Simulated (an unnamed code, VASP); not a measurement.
**One calculation of BiTe, two programs**

```
CELL_PARAMETERS angstrom
0.00000 3.23327 3.23327
3.23327 0.00000 3.23327
3.23327 3.23327 0.00000
ATOMIC_POSITIONS crystal
Bi 0.00000 0.00000 0.00000
Te 0.50000 0.50000 0.50000
```

Alike in both runs: functional r2SCAN; k mesh 12 × 12 × 12; occupations gaussian, width 0.1 eV; no spin polarisation.

The unnamed code relaxed the structure, and its values are those at the end. VASP's run is a single point on that final structure, the one shown.

|  | VASP | unnamed code |
| --- | --- | --- |
| version | VASP 6.6.1 | unnamed code |
| potentials or method | VASP PAW PBE potentials, release 64 (Bi_d, Te) | scalar-relativistic, plane waves, PAW |
| plane-wave cutoff (eV) | 520 | 500 |
| valence electrons in the cell | 21 | 31 |

```csv
,VASP,unnamed code,unnamed code less VASP
gap on the k mesh at the Fermi level (eV),none,none,-
pressure (GPa),0.0,0.0,+0.03
```

A gap of «none» marks a metal or a gap that the smearing closes. The functional is the same, so the differences come from potentials, cutoffs and numerics. The two sets of potentials don't hold the same shells in valence.

Caveats: the PAW data sets were made with another functional, which shifts forces and pressure a little (VASP); spin-orbit coupling is left out, which moves the levels of the heavy elements.
